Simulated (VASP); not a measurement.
# LaH3O3 (P6_3) in VASP: notebook, part 2 of 2

VASP 6.6.1. Earlier steps stand in the parts before.

### Step 3. Electric field gradients, r2SCAN

File POSCAR:

```
LaH3O3
1.0
    6.5144924707      0.0000000000      0.0000000000
   -3.2572462353      5.6417159724      0.0000000000
    0.0000000000      0.0000000000      3.8345782700
La H O
2 6 6
Direct
    0.3333333333      0.6666666667      0.3166387200
    0.6666666667      0.3333333333      0.8166387200
    0.8678281600      0.7248733100      0.3494781900
    0.8570451500      0.1321718400      0.3494781900
    0.2751266900      0.1429548500      0.3494781900
    0.1321718400      0.2751266900      0.8494781900
    0.1429548500      0.8678281600      0.8494781900
    0.7248733100      0.8570451500      0.8494781900
    0.9194733000      0.6115369900      0.3061727000
    0.6920636900      0.0805267000      0.3061727000
    0.3884630100      0.3079363100      0.3061727000
    0.0805267000      0.3884630100      0.8061727000
    0.3079363100      0.9194733000      0.8061727000
    0.6115369900      0.6920636900      0.8061727000
```

File INCAR.step1:

```
PREC     = Accurate       # precision mode
ENCUT    = 520            # plane-wave cutoff, eV
ISMEAR   = -1             # smearing method
SIGMA    = 0.02           # smearing width, eV
LREAL    = False          # projectors in reciprocal space
LASPH    = True           # aspherical terms in the spheres
NELM     = 100            # most SCF steps
NBANDS   = 45             # bands
GGA      = PE             # functional
ALGO     = Normal         # electronic algorithm
EDIFF    = 1E-4           # SCF threshold, eV
LWAVE    = True           # write WAVECAR
LCHARG   = False          # write CHGCAR
```

File INCAR.step2:

```
PREC     = Accurate       # precision mode
ENCUT    = 520            # plane-wave cutoff, eV
EDIFF    = 1E-8           # SCF threshold, eV
ISMEAR   = -1             # smearing method
SIGMA    = 0.02           # smearing width, eV
LREAL    = False          # projectors in reciprocal space
LASPH    = True           # aspherical terms in the spheres
NELM     = 100            # most SCF steps
ALGO     = Normal         # electronic algorithm
ISIF     = 2              # what is computed and relaxed
LWAVE    = False          # write WAVECAR
LCHARG   = False          # write CHGCAR
METAGGA  = R2SCAN         # meta-GGA
LMIXTAU  = True         
LEFG     = True         
NBANDS   = 45             # bands
ISTART   = 1
```

File KPOINTS:

```
regular mesh
0
Gamma
  4 4 6
```

Potentials or basis: VASP PAW PBE potentials, release 64 (La, H, O).

Command:

```
$ cat potpaw_PBE.64/La/POTCAR potpaw_PBE.64/H/POTCAR potpaw_PBE.64/O/POTCAR > POTCAR
$ cp INCAR.step1 INCAR
$ mpirun -np 1 vasp_std > vasp.out
$ cp INCAR.step2 INCAR
$ mpirun -np 1 vasp_std > vasp.out
```

OUTCAR:

```text
PREC = Accurate
   ENCUT = 520
   EDIFF = 1E-8
   ISMEAR = -1
   LREAL = False
   LASPH = True
   NELM = 100
   ISIF = 2
   METAGGA = R2SCAN
   ISTART = 1

 ion  position               nearest neighbor table
   1  0.333  0.667  0.317-   9 2.54  10 2.54  11 2.54  13 2.56  12 2.56  14 2.56  13 2.62  12 2.62
                            14 2.62
   2  0.667  0.333  0.817-  12 2.54  13 2.54  14 2.54  10 2.56   9 2.56  11 2.56  10 2.62   9 2.62
                            11 2.62
   3  0.868  0.725  0.349-   9 0.97
   4  0.857  0.132  0.349-  10 0.97
   5  0.275  0.143  0.349-  11 0.97
   6  0.132  0.275  0.849-  12 0.97
   7  0.143  0.868  0.849-  13 0.97
   8  0.725  0.857  0.849-  14 0.97
   9  0.919  0.612  0.306-   3 0.97   1 2.54   2 2.56   2 2.62
  10  0.692  0.081  0.306-   4 0.97   1 2.54   2 2.56   2 2.62
  11  0.388  0.308  0.306-   5 0.97   1 2.54   2 2.56   2 2.62
  12  0.081  0.388  0.806-   6 0.97   2 2.54   1 2.56   1 2.62
[... 1035 lines left out ...]
   3     -22.408   -22.028    44.436       0.009
   4     -22.408   -22.029    44.437       0.009
   5     -22.408   -22.029    44.437       0.009
   6     -22.408   -22.028    44.436       0.009
   7     -22.408   -22.029    44.437       0.009
   8     -22.408   -22.029    44.437       0.009
   9     -68.336   -59.409   127.745       0.070
  10     -68.337   -59.407   127.744       0.070
  11     -68.337   -59.408   127.745       0.070
  12     -68.336   -59.409   127.745       0.070
  13     -68.337   -59.407   127.744       0.070
  14     -68.337   -59.408   127.745       0.070
----------------------------------------------------------------------

           NMR quadrupolar parameters

 Cq : quadrupolar parameter    Cq=e*Q*V_zz/h
 eta: asymmetry parameters     (V_yy - V_xx)/ V_zz
 Q  : nuclear electric quadrupole moment in mb (millibarn)
----------------------------------------------------------------------
 ion       Cq(MHz)       eta       Q (mb)
----------------------------------------------------------------------
   1      -0.093       0.000       1.000
   2      -0.093       0.000       1.000
   3       0.107       0.009       1.000
   4       0.107       0.009       1.000
   5       0.107       0.009       1.000
   6       0.107       0.009       1.000
   7       0.107       0.009       1.000
   8       0.107       0.009       1.000
   9       0.309       0.070       1.000
  10       0.309       0.070       1.000
  11       0.309       0.070       1.000
  12       0.309       0.070       1.000
  13       0.309       0.070       1.000
  14       0.309       0.070       1.000
----------------------------------------------------------------------
```

OSZICAR.step1:

```text
N       E                     dE             d eps       ncg     rms          rms(c)
DAV:   1     0.868021766709E+03    0.86802E+03   -0.25639E+04  1490   0.207E+03
DAV:   2     0.177584678755E+03   -0.69044E+03   -0.59044E+03  1624   0.426E+02
DAV:   3    -0.544926700094E+02   -0.23208E+03   -0.21328E+03  1876   0.228E+02
DAV:   4    -0.957711919047E+02   -0.41279E+02   -0.40568E+02  2286   0.993E+01
DAV:   5    -0.977466681680E+02   -0.19755E+01   -0.19725E+01  2577   0.227E+01    0.194E+01
DAV:   6    -0.872103333162E+02    0.10536E+02   -0.64822E+01  2120   0.324E+01    0.778E+00
DAV:   7    -0.871957235997E+02    0.14610E-01   -0.41150E+00  2676   0.142E+01    0.445E+00
DAV:   8    -0.870231366989E+02    0.17259E+00   -0.89875E-01  2480   0.594E+00    0.893E-01
DAV:   9    -0.870139903194E+02    0.91464E-02   -0.11925E-01  2504   0.235E+00    0.320E-01
DAV:  10    -0.870186262863E+02   -0.46360E-02   -0.18656E-02  2736   0.819E-01    0.131E-01
DAV:  11    -0.870197429510E+02   -0.11167E-02   -0.26519E-03  2384   0.262E-01    0.614E-02
DAV:  12    -0.870201310770E+02   -0.38813E-03   -0.53921E-04  1848   0.124E-01    0.223E-02
DAV:  13    -0.870201367231E+02   -0.56460E-05   -0.69022E-05  1352   0.879E-02
   1 F= -.87020137E+02 E0= -.87020137E+02  d E =-.299979E-12
```

Run time: 7.3 min. Hardware: 1 thread of Intel Xeon Platinum 8559C (Emerald Rapids), shared host; peak memory 0.32 GiB.

What came out:

- Free energy: -145.3778 eV
- Pressure: 0.1 GPa
- Largest force: 0.024 eV/Å
- Band gap on the k mesh: 4.37 eV, direct

Forces in eV/Å, atoms in the order of the input:
```
La   0.000  0.000 -0.010
La   0.000  0.000 -0.010
H   -0.016  0.014 -0.005
H    0.020  0.007 -0.005
H   -0.004 -0.021 -0.005
H    0.016 -0.014 -0.005
H   -0.020 -0.007 -0.005
H    0.004  0.021 -0.005
O    0.002 -0.022  0.008
O   -0.020  0.009  0.008
O    0.018  0.013  0.008
O   -0.002  0.022  0.008
O    0.020 -0.009  0.008
O   -0.018 -0.013  0.008
```

Levels at points of the mesh, in eV from the valence-band top:
```
           k point  band 30  band 31  band 32  band 33  band 34  band 35
(0.00, 0.00, 0.00)    -0.63    -0.63     0.00     4.37     5.59     5.94
(0.50, 0.00, 0.00)    -0.74    -0.59    -0.42     5.10     5.78     5.79
(0.00, 0.00, 0.50)    -0.92    -0.78    -0.78     5.75     5.75     5.95
(0.50, 0.00, 0.50)    -0.72    -0.64    -0.64     5.79     5.79     5.88
```

Electric field gradients, principal values (V/Å²):
| atom | Vxx | Vyy | Vzz |
| --- | --- | --- | --- |
| 1 La | 19.222 | 19.223 | -38.444 |
| 2 La | 19.222 | 19.223 | -38.444 |
| 3 H | -22.028 | -22.408 | 44.436 |
| 4 H | -22.029 | -22.408 | 44.437 |
| 5 H | -22.029 | -22.408 | 44.437 |
| 6 H | -22.028 | -22.408 | 44.436 |
| 7 H | -22.029 | -22.408 | 44.437 |
| 8 H | -22.029 | -22.408 | 44.437 |
| 9 O | -59.409 | -68.336 | 127.745 |
| 10 O | -59.407 | -68.337 | 127.744 |
| 11 O | -59.408 | -68.337 | 127.745 |
| 12 O | -59.409 | -68.336 | 127.745 |
| 13 O | -59.407 | -68.337 | 127.744 |
| 14 O | -59.408 | -68.337 | 127.745 |

Caveat: the PAW data sets were made with another functional, which shifts forces and pressure a little; spin-orbit coupling is left out, which moves the levels of the heavy elements. r2SCAN opens gaps a little over a GGA but as a rule still falls short of measured ones.
